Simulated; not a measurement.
The system is HfOs.

```
Os Hf
1.0
     3.23900    0.00000    0.00000
     0.00000    3.23900    0.00000
     0.00000    0.00000    3.23900
Os Hf
1 1
Direct
  0.50000 0.50000 0.50000
  0.00000 0.00000 0.00000
```

Base run:

| Quantity | Value |
| --- | --- |
| Program | unnamed code |
| Functional | PBE0 |
| Potentials or basis | built-in PAW |
| Cutoff | 420 eV (not typed: the program's choice for these potentials) |
| k mesh | 5 × 5 × 5 |
| Occupations | fermi-dirac, width 0.05 eV |
| Spin | no spin polarisation |

Its results: pressure 1.9 GPa.

Problem. After a change of settings the same cell gave: pressure -8.1 GPa. Which change was it?
A. functional from PBE0 to LDA
B. functional from PBE0 to HSE06
C. functional from PBE0 to PBEsol
D. functional from PBE0 to r2SCAN; cutoff from 420 eV (not typed: the program's choice for these potentials) to 500 eV (not typed: the program's choice for these potentials)

Solution. A.

Caveats: some runs use coarse meshes; the PAW data sets come from PBE, with cores solved anew for the run's functional, which leaves a small shift of forces and pressure; the density of states is complete only up to the lowest level of the last band computed; the thresholds are loose for stress (some runs).

Cost: 6 timed runs behind this (inputs of 2 atoms) took 1.4 to 27 s of wall time each (median 12 s), on 2 threads of Arm Neoverse V1. Launch command: `dft run input.yaml --threads 2 --pin off --max-ram 5632MiB --backend cpu --events-out ev --progress --plain --runs-dir out`. The hosts were shared with other jobs. The program was a development build.
